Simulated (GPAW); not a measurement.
Input of a GPAW 26.7.0 run:

File run.py:

```python
from ase import Atoms
from ase.calculators.mixing import SumCalculator
from ase.filters import FrechetCellFilter
from ase.io import write
from ase.optimize import LBFGS
from dftd3.ase import DFTD3
from gpaw import GPAW, PW

atoms = Atoms(['Pt', 'S', 'S'],
              cell=[[3.5432, 0.0, 0.0],
                    [-1.7716, 3.0685012107, 0.0],
                    [0.0, 0.0, 5.0388]],
              scaled_positions=[[0.0, 0.0, 0.0],
                                [0.6666666667, 0.3333333333, 0.773],
                                [0.3333333333, 0.6666666667, 0.227]],
              pbc=True)

calc = GPAW(mode=PW(600),
            xc='PBE',
            kpts={'size': (9, 9, 5), 'gamma': True},
            occupations={'name': 'fermi-dirac', 'width': 0.05},
            nbands=26,
            convergence={'density': 1e-05, 'forces': 0.0001},
            maxiter=150,
            txt='gpaw.txt')
atoms.calc = SumCalculator([calc, DFTD3(method='pbe', damping='d3bj')])
opt = LBFGS(FrechetCellFilter(atoms), trajectory='relax.traj', logfile='-')
done = opt.run(fmax=0.02, steps=100)
calc.write('gs.gpw')
write('result.traj', atoms)
print('Converged:', done)
print('Cell:', atoms.cell.cellpar().round(4))
print('Volume:', round(atoms.get_volume(), 4))
print(atoms.get_scaled_positions().round(5))
```

Potentials or basis: GPAW PAW data sets (gpaw-data 1.2.1), pw.

Run with:

```bash
$ OMP_NUM_THREADS=1 python run.py
```

Task: Estimate the space group after relaxing (to 0.05 Å).

Result: P-3m1 (No. 164).

Task: Estimate the dispersion energy per atom.

Result: -0.452 eV.

Forces on the atoms (eV/Å):
```
Pt   0.000  0.000  0.000
S    0.000  0.000 -0.003
S    0.000  0.000  0.003
```

Caveat: the real-space grid changes only in steps as the cell moves. Spin-orbit coupling is left out, which matters for the levels of Pt.

The PBE+D3(BJ) cell relaxation behind this (3 atoms in its input) took 11 min (wall time) on one thread of Arm Neoverse V1. The host was shared with other jobs, which can slow a run.
